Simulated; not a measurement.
## ²⁷Al nuclear quadrupole resonance in Al5C3N

Cell: a computed structure from the Materials Project (it need not be an observed phase), taken as it stands.

Space group P6_3mc (No. 186); a = 3.3087, c = 21.8276 Å, γ = 120.00°.

```csv
site,Wyckoff,site symmetry,x,y,z
Al1,2a,3m.,0.0000,0.0000,0.6590
Al2,2b,3m.,0.3333,0.6667,0.0447
Al3,2b,3m.,0.3333,0.6667,0.2624
Al4,2b,3m.,0.6667,0.3333,0.9528
Al6,2a,3m.,0.0000,0.0000,0.8475
C11,2a,3m.,0.0000,0.0000,0.2489
C12,2b,3m.,0.3333,0.6667,0.3658
C14,2a,3m.,0.0000,0.0000,0.5023
N,2b,3m.,0.3333,0.6667,0.1297
```

One atom of each set is listed.

Computed with an electronic-structure code: DFT, PBE, plane waves and PAW, scalar-relativistic, 420 eV cutoff, Γ-centred 10×10×2 k-points, Fermi–Dirac smearing 0.02 eV.

²⁷Al: I = 5/2, Q = 146.6 mb (year-2017 value). Static lattice, zero field.

(1) At which frequencies do the ²⁷Al NQR lines lie?

Results:

(1) For I = 5/2 and η = 0 the lines are 3|C_Q|/20 and twice that; η pulls their ratio below 2.

```csv
site,atoms,V_zz (10²¹ V/m²),C_Q (MHz),η,line frequencies (MHz)
Al1,2,-2.14,-7.58,0.00,"1.14, 2.28"
Al2,2,-3.29,-11.6,0.00,"1.75, 3.49"
Al3,2,6.34,22.5,0.00,"3.37, 6.74"
Al4,2,-4.59,-16.3,0.00,"2.44, 4.88"
Al6,2,4.11,14.6,0.00,"2.19, 4.37"
```

An axis of threefold or higher order runs through Al1, Al2, Al3, Al4 and Al6, so V_zz lies along it and η is zero.

Timing: the run behind this (18 atoms in its input) took 36 s of wall time on one thread of Arm Neoverse V1. The command was `dft run input.yaml --threads 1 --pin off --max-ram 2560MiB --backend cpu --events-out ev --progress --plain --runs-dir out`. The host was shared, and the program was a development build.
